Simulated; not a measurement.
# CaCl2: the cell at several levels of theory

The task here is to estimate one member of a computed series from the others.

The runs shown are made with an electronic-structure code. PAW datasets, plane waves, zero pressure. (Simulation; spin polarisation is off.)

## The structure to begin with

The symmetry is P4_2/mnm (No. 136, tetragonal); a = 6.405 Å, c = 4.184 Å in the conventional setting, 28.61 Å³ an atom. Ca has 6 Cl at 2.75 Å; Cl has 3 Ca at 2.75 Å.

As a file:

```xyz
6
Lattice="6.4052 0.0000 0.0000 0.0000 6.4052 0.0000 0.0000 0.0000 4.1843" Properties=species:S:1:pos:R:3 pbc="T T T"
Ca    3.2026    3.2026    2.0922
Ca    0.0000    0.0000    0.0000
Cl    4.4631    4.4631    0.0000
Cl    5.1447    1.2605    2.0922
Cl    1.9421    1.9421    0.0000
Cl    1.2605    5.1447    2.0922
```

Set-up of the first run:

Input file input.yaml:

```yaml
crystal:
  lattice:
    - [6.40523845, 0.0, 0.0]
    - [0.0, 6.40523845, 0.0]
    - [0.0, 0.0, 4.18432545]
  atoms:
    - { symbol: Ca, position: [0.5, 0.5, 0.5] }
    - { symbol: Ca, position: [0.0, 0.0, 0.0] }
    - { symbol: Cl, position: [0.69679613, 0.69679613, 0.0] }
    - { symbol: Cl, position: [0.80320387, 0.19679613, 0.5] }
    - { symbol: Cl, position: [0.30320387, 0.30320387, 0.0] }
    - { symbol: Cl, position: [0.19679613, 0.80320387, 0.5] }
kpoints:
  mp_grid: { grid: [4, 4, 6] }
hamiltonian:
  xc: pbe
scf:
  occupations: { method: fermi_dirac, width: 0.02 }
relax:
  f_tol: 0.005
  cell: {}
```

Launch:

```
$ dft run input.yaml --threads 2 --pin off --max-ram 29491MiB --backend cpu --events-out ev --progress --plain --runs-dir out
```

Among the steps run: PBE: cell and atoms; Relaxation with r2SCAN; PBEsol: cell and atoms; Relaxing with LDA.

One of the session's tables, all rows but one given; the rest of the session is left out.

It belongs to the step «The cells side by side». 

| level | a (Å) | c (Å) | volume (Å³/atom) |
| --- | --- | --- | --- |
| PBE | ? | ? | ? |
| r2SCAN | 6.405 | 4.164 | 28.475 |
| PBEsol | 6.346 | 4.132 | 27.736 |
| LDA | 6.238 | 4.066 | 26.374 |

Q: Estimate the row for PBE from the others.

**Answer.** a (Å): 6.453; c (Å): 4.200; volume (Å³/atom): 29.151. In the column «a (Å)» it is the highest.

In words: From the start to the first minimum the volume moved by +1.9 %. The volume runs from LDA (least) to PBE (most), a spread of 10.5 %, or 3.4 % in length if all axes shared it alike.

Wall time of the runs with 6 atoms in the input: PBE relaxation, 13 s; PBEsol relaxation, 15 s; LDA relaxation, 17 s; r2SCAN relaxation, 28 s. They ran on 2 threads of AMD EPYC 7R13 (Zen 3). Each time covers all that its run computed. The hosts were shared, and the program was a development build.
